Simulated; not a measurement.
**Mn3Si: the effect of functional**

The system is Mn3Si.

```xyz
4
Lattice="0.0000 2.9171 2.9171 2.9171 0.0000 2.9171 2.9171 2.9171 0.0000" Properties=species:S:1:pos:R:3 pbc="T T T"
Mn    4.3757    4.3757    4.3757
Mn    1.4586    1.4586    1.4586
Mn    2.9171    2.9171    2.9171
Si    0.0000    0.0000    0.0000
```

The cell isn't the ideal one: volume scaled by 1.06.

Alike in all runs:

```yaml
Program: an electronic-structure code
Task: single point
Potentials_or_basis: all-electron LAPW, scalar-relativistic
Cutoff: 270 eV (chosen from the basis error)
Basis_error_allowed: 0.002 eV/atom
k_mesh: 8 × 8 × 8
Occupations: fermi-dirac, width 0.05 eV
Spin: collinear spin, ferromagnetic start
Starting_moments: "[4.0, 4.0, 4.0, 0.0] μB"
```

```tsv
functional	pressure (GPa)	moment (μB)
LDA	-30.2	1.01
PBEsol	?	?
r2SCAN	-9.9	0.97
```

Task: What does the run with functional PBEsol give?

Result: Pressure -23.9 GPa; moment 1.00 μB.

Caveats: the starting moments weren't kept.

Run times: 3 timed runs behind this (inputs of 4 atoms) took 6.2 s to 2.4 min of wall time each, on 4 threads of AMD EPYC 9R45 (Zen 5) or Intel Xeon Platinum 8488C (Sapphire Rapids). The hosts were shared with other jobs. The program was a development build.
